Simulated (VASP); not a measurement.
Here is a VASP 6.6.1 calculation.

The input POSCAR:

```
TiSi
1.0
    3.6966433034      0.0000000000      0.0000000000
    0.0000000000      1.7580426498      2.0818647767
    0.0000000000     -1.7580426498      2.0818647767
Ti Si
1 1
Direct
    0.0000000000      0.0448360000      0.0448360000
    0.5000000000      0.5566640000      0.5566640000
```

Contents of INCAR.step1:

```
SYSTEM = TiSi
PREC = Accurate
ENCUT = 520
ISMEAR = 0
SIGMA = 0.1
LREAL = .False.
LASPH = .True.
NELM = 100
NBANDS = 15
GGA = PE
ALGO = Normal
EDIFF = 1E-4
LWAVE = .True.
LCHARG = .False.
```

The input INCAR.step2:

```
SYSTEM = TiSi
PREC = Accurate
ENCUT = 520
EDIFF = 1E-6
ISMEAR = 0
SIGMA = 0.1
LREAL = .False.
LASPH = .True.
NELM = 100
ALGO = Normal
ISIF = 2
LWAVE = .False.
LCHARG = .False.
METAGGA = R2SCAN
LMIXTAU = .True.
NBANDS = 15
ISTART = 1
```

File KPOINTS:

```
Automatic mesh
0
Gamma
  12 16 16
  0 0 0
```

Potentials or basis: VASP PAW PBE potentials, release 64 (Ti_sv, Si).

Command:

```bash
$ cat potpaw_PBE.64/Ti_sv/POTCAR potpaw_PBE.64/Si/POTCAR > POTCAR
$ cp INCAR.step1 INCAR
$ mpirun -np 1 vasp_std > vasp.out
$ cp INCAR.step2 INCAR
$ mpirun -np 1 vasp_std > vasp.out
```

(1) Predict the band gap on the k mesh.

(2) Estimate the largest force.

(3) Predict the pressure.

## Answers

(1) none (metal or under the smearing width).

(2) 0.077 eV/Å.

(3) 11.5 GPa.

Caveat: the PAW data sets were made with another functional, which shifts forces and pressure a little.

The r2SCAN single point behind this (2 atoms in its input) took 5.4 min of wall time on one MPI rank of AMD EPYC 9R45 (Zen 5). The host was shared with other jobs.
